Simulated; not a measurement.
Crystal: LaP.

```xyz
2
Lattice="0.0000 3.0125 3.0125 3.0125 0.0000 3.0125 3.0125 3.0125 0.0000" Properties=species:S:1:pos:R:3 pbc="T T T"
La    0.0000    0.0000    0.0000
P     3.0125    3.0125    3.0125
```

Base run:

```yaml
Program: an electronic-structure code
Functional: LDA
Potentials_or_basis: all-electron LAPW, scalar-relativistic
Cutoff: 151 eV (chosen from the basis error)
Basis_error_allowed: 0.001 eV/atom
k_mesh: 8 × 8 × 8
Occupations: fermi-dirac, width 0.05 eV
Spin: no spin polarisation
```

Its results: pressure -3.2 GPa.

**Question.** The run is repeated on the same cell with these changes: functional from LDA to PBEsol. What comes out?

**Answer.** Pressure -1.7 GPa.

PBEsol binds less tightly than LDA, so the same cell stands under more pressure.

Wall times with 2 atoms in the input: PBEsol band structure, 5.1 s; LDA band structure, 5.4 s. They ran on 2 threads of AMD EPYC 7R43 (Zen 3). This isn't a like-for-like benchmark. The hosts were shared, and the program was a development build.
